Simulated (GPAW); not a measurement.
Set up this calculation in GPAW 26.7.0, as an ASE script.

```
Task                : relaxation of cell and atoms
Functional          : PBEsol
Potentials or basis : PAW data sets generated in the run's folder for this functional
Cutoff              : 600 eV
Basis               : pw
k mesh              : 12 × 12 × 12
Occupations         : fermi-dirac, width 0.05 eV
Spin                : no spin polarisation
Maxiter             : 150
Optimizer           : BFGS
Fmax                : 0.02 eV/Å
Max steps           : 60
Convergence         : density=1e-05 forces=0.0001
```

The system is Pd.

```xyz
1
Lattice="0.0000 1.9465 1.9465 1.9465 0.0000 1.9465 1.9465 1.9465 0.0000" Properties=species:S:1:pos:R:3 pbc="T T T"
Pd    0.0000    0.0000    0.0000
```

These files were run (other wordings do the same):

run.py

```python
from ase import Atoms
from ase.filters import FrechetCellFilter
from ase.io import write
from ase.optimize import BFGS
from gpaw import GPAW, PW, setup_paths

setup_paths.insert(0, '.')

atoms = Atoms(['Pd'],
              cell=[[0.0, 1.9465, 1.9465],
                    [1.9465, 0.0, 1.9465],
                    [1.9465, 1.9465, 0.0]],
              scaled_positions=[[0.0, 0.0, 0.0]],
              pbc=True)

calc = GPAW(mode=PW(600),
            xc='PBEsol',
            kpts={'size': (12, 12, 12), 'gamma': True},
            occupations={'name': 'fermi-dirac', 'width': 0.05},
            nbands=17,
            convergence={'density': 1e-05, 'forces': 0.0001},
            maxiter=150,
            txt='gpaw.txt')
atoms.calc = calc
opt = BFGS(FrechetCellFilter(atoms), trajectory='relax.traj', logfile='-')
done = opt.run(fmax=0.02, steps=60)
calc.write('gs.gpw')
write('result.traj', atoms)
print('Converged:', done)
print('Cell:', atoms.cell.cellpar().round(4))
print('Volume:', round(atoms.get_volume(), 4))
print(atoms.get_scaled_positions().round(5))
```

Potentials or basis: PAW data sets generated in the run's folder for this functional, pw.

The run is started by

```bash
$ gpaw-setup -f PBEsol Pd
$ OMP_NUM_THREADS=1 python run.py
```

It gave:

* Relaxed volume: 14.56 Å³/atom
* Relaxed cell: a = 2.741 Å, b = 2.741 Å, c = 2.741 Å, α = 60.00°, β = 60.00°, γ = 60.00°
* Space group after relaxing (to 0.05 Å): Fm-3m (No. 225)
* Energy gained by relaxing: 1.6 meV/atom
* Ionic steps: 3
* Pressure after relaxing: 0.0 GPa
* Band gap on the k mesh: none (metal or under the smearing width)

Caveat: the real-space grid changes only in steps as the cell moves.

Run time: 34 s on 1 thread of Arm Neoverse V1 (shared host), peak memory 0.17 GiB.
